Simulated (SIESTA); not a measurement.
## SiC (Moissanite 3C) in SIESTA: the effect of functional

Crystal: SiC (Moissanite 3C).

```
Si C
1.0
     0.00000    2.17900    2.17900
     2.17900    0.00000    2.17900
     2.17900    2.17900    0.00000
Si C
1 1
Cartesian
  0.0000 0.0000 0.0000
  3.2685 3.2685 3.2685
```

Alike in all runs:

```yaml
Program: SIESTA 5.4.2
Task: band structure
Basis: DZP (energy shift 0.003 Ry)
Grid_cutoff: 500 Ry
Energy_shift: 0.003 Ry
k_mesh: 10 × 10 × 10
Occupations: fermi-dirac, width 0.05 eV
Spin: no spin polarisation
```

```csv
functional,potentials or basis,gap on the mesh (eV),pressure (GPa)
AM05,PseudoDojo 0.4 standard (PBEsol files),1.22,2.3
BLYP,PseudoDojo 0.4 standard (PBE files),1.68,13.0
vdW-DF-cx,PseudoDojo 0.4 standard (PBE files),?,?
```

**Question.** What does the run with functional vdW-DF-cx give?

**Answer.** gap on the mesh 1.31 eV; pressure 5.0 GPa.

Caveats: the potentials were made for another functional, which shifts forces and pressure; the basis of atomic orbitals isn't converged, which shifts pressures, moduli and gaps.

Wall times with 2 atoms in the input: BLYP band structure, 43 s; AM05 band structure, 43 s; vdW-DF-cx band structure, 62 s. They ran on one thread of Arm Neoverse V1. Launch command of the longest: `siesta SiC.fdf > SiC.out 2>&1`. Each time covers all that its run computed. The hosts were shared with other jobs, which can slow a run.
